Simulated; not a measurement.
# Stress against strain in NbN

```yaml
crystal:
  lattice:
    - [2.96700, 0.00000, 0.00000]
    - [-1.48350, 2.56950, 0.00000]
    - [0.00000, 0.00000, 5.53800]
  atoms:
    - { symbol: Nb, position: [0.33333, 0.66667, 0.25000] }
    - { symbol: Nb, position: [0.66667, 0.33333, 0.75000] }
    - { symbol: N, position: [0.00000, 0.00000, 0.00000] }
    - { symbol: N, position: [0.00000, 0.00000, 0.50000] }
```

Atom numbers follow the list: Nb1, Nb2, N3, N4.

The geometry is COD entry 1539168, unchecked; take it as a test cell.

Theory: DFT, LDA, all-electron LAPW, scalar-relativistic.

Settings: a Γ-centred 13×13×6 k mesh, Fermi–Dirac smearing of 0.03 eV, basis error target 0.5 meV/atom, no spin polarisation.

The strain is applied along the Cartesian axes of the cell as listed (the other components stay zero). Fractional coordinates are held (clamped ions).

σ is the change of stress from the unstrained cell, whose pressure is -9.45 GPa (positive in compression); in σ tension is positive, so slopes are stress–strain coefficients at that pressure. In a metal the k mesh adds noise.

Only quantities that a quadratic follows smoothly over the whole series are listed; rougher ones are left out.

| εzz | σzz (GPa) | σxx (GPa) |
| --- | --- | --- |
| -0.0200 | -13.32 | -3.46 |
| 0.0000 | 0.00 | 0.00 |
| 0.0100 | 6.32 | 1.46 |
| 0.0200 | 12.36 | 2.79 |

Task: Fit the series and read off the stiffness at zero strain.

Result: Least-squares fits y = p0 + p1 x + p2 x² to the rows give σzz (GPa): p1 = 642, p2 = -1200; σxx (GPa): p1 = 156, p2 = -820. So C33 = 642 GPa and C13 = 156 GPa, for these axes.

Task: One run, at εzz = -0.0100, is withheld. Predict its row.

Result: The fits give -6.53, -1.65; the run gave -6.54, -1.64.

Time and hardware: 5 timed runs behind this (inputs of 4 atoms) took 43 s to 1.9 min of wall time each (median 43 s), on one thread of Arm Neoverse V1 or Intel Xeon Platinum 8488C (Sapphire Rapids). Launch command: `dft run input.yaml --threads 1 --pin off --max-ram 4096MiB --backend cpu --events-out ev --progress --plain --runs-dir out`. The hosts were shared, and the program was a development build.
